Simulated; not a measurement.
# Two states of Fe5Si3

```xyz
16
Lattice="6.7044 0.0000 0.0000 -3.3522 5.8062 0.0000 0.0000 0.0000 4.6788" Properties=species:S:1:pos:R:3 pbc="T T T"
Fe    0.0000    3.8708    0.0000
Fe    3.3522    1.9354    2.3394
Fe    3.3523    1.9354    0.0000
Fe    0.0000    3.8708    2.3394
Fe    1.5595    0.0000    1.1697
Fe    0.7797    1.3505    3.5091
Fe   -0.7797    1.3505    1.1697
Fe    5.1450    0.0000    3.5091
Fe    2.5725    4.4557    1.1697
Fe   -2.5725    4.4557    3.5091
Si    4.0026    0.0000    1.1697
Si    2.0013    3.4663    3.5091
Si   -2.0013    3.4663    1.1697
Si    2.7019    0.0000    3.5091
Si    1.3509    2.3399    1.1697
Si   -1.3509    2.3399    3.5091
```

Level: PBE; 420 eV; 3×3×4 Γ-centred mesh; methfessel-paxton occupations (width 0.0223 eV); the program, fixed geometry.

State A: Fe1 up, Fe2 up, Fe3 up, Fe4 up, Fe5 down, Fe6 down, Fe7 down, Fe8 down, Fe9 down, Fe10 down (collinear spin). State B: Fe1 up, Fe2 up, Fe3 up, Fe4 up, Fe5 up, Fe6 up, Fe7 up, Fe8 up, Fe9 up, Fe10 up (collinear spin).

Q: Which state is lower, and how do they differ?

A: State B is lower by 23.5 meV an atom at zero smearing.

```
state  free energy (meV/atom)  largest moment in a small sphere (μB)  net moment (μB/cell)  gap on mesh (eV)  pressure (GPa)  largest force (eV/Å)
    A                    23.5                                   1.84                  6.65             metal            -0.9                  0.48
    B                     0.0                                   1.82                 14.93             metal            -1.0                  0.56
```

Origin: a database entry at a rescaled volume. Caveats: the k mesh is coarse if the cell is a metal.

Cost: of two timed runs behind this (inputs of 16 atoms), the shorter needed 91 s of wall time and the longer 96 s, on 2 threads (processor not recorded). The program was a development build.
